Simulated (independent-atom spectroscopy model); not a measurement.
Electron backscattering and penetration of SrAl₄

Material: SrAl₄, density 2.875 g/cm³ (from a cell in the Crystallography Open Database). Monte Carlo simulation with 6000 electron tracks, free-atom Dirac elastic cross sections and the Joy-Luo stopping power; no straggling, secondaries or channelling.

Beam tilt 70° from the normal.

| beam (keV) | backscatter coefficient | mean exit energy / beam energy | depth holding 99 % of tracks (nm) | median deposition depth (nm) | radius holding 90 % of exits (nm) |
| --- | --- | --- | --- | --- | --- |
| 2 | 0.51 | 0.74 | 67 | 14 | 45 |
| 25 | 0.56 | 0.80 | 4000 | 1000 | 2600 |
| 30 | 0.54 | 0.81 | 5500 | 1400 | 3500 |

Run: 1.1 s of CPU time on 1 thread of Intel(R) Xeon(R) Processor @ 2.60GHz (shared host), peak memory 0.87 GiB.
